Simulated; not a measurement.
Runs of the program on MoS2. The cell holds a slab with vacuum, 6 atoms: a = 3.185 Å, b = 3.185 Å, c = 21.671 Å, α = 90.00°, β = 90.00°, γ = 120.00°.

| task | level | cell | points for each segment of the path | gap on the mesh (eV) | V0 of scaled cells (Å³/atom) | B0 (GPa) |
| --- | --- | --- | --- | --- | --- | --- |
| equation of state | rPW86-PBE+rVV10 | as given | - | - | (a) | 76 |
| band structure | LDA | as given | 14 | 1.36 | - | - |
| equation of state | PBEsol+D3(BJ) | as given | - | - | (b) | 92 |
| relaxation of cell and atoms | BLYP+D3(BJ) | relaxed | - | 0.71 | - | - |

Alike in all rows: potentials or basis built-in PAW; no spin polarisation; k mesh 10 × 10 × 2; cutoff (eV) 420; smearing fermi-dirac 0.05 eV.

Fill in the values left out.

(a) 32.80; (b) 30.54.

Caveats: the cell was scaled at fixed shape and fractional positions, which overstates the stiffness of a crystal with free parameters, most of all of layers and chains (some runs); the PAW data sets come from PBE, with cores solved anew for the run's functional, which leaves a small shift of forces and pressure (some runs); the potentials were made for another functional, which shifts forces and pressure (some runs); the k mesh misses the band edges, so the gap on the mesh is wider than the one along the path (some runs); the volume moved by over 15 % (some runs); the plane-wave basis is chosen anew once the cell has moved, so the energies of steps on either side of that aren't comparable (some runs).

A k mesh can miss the band edges, and the runs leave out spin-orbit coupling on Mo.

Runs at the PBE level aren't shown here.

Time and hardware: 4 timed runs behind this (inputs of 6 atoms) needed 14 to 88 s of wall time each, on 2 threads of Intel Xeon Platinum 8581C (Emerald Rapids). Among them: LDA band structure, 14 s; PBEsol+D3(BJ) equation of state, 22 s; BLYP+D3(BJ) cell relaxation, 88 s. This isn't a like-for-like benchmark. The hosts were shared, so the times are rough. The program was a development build.
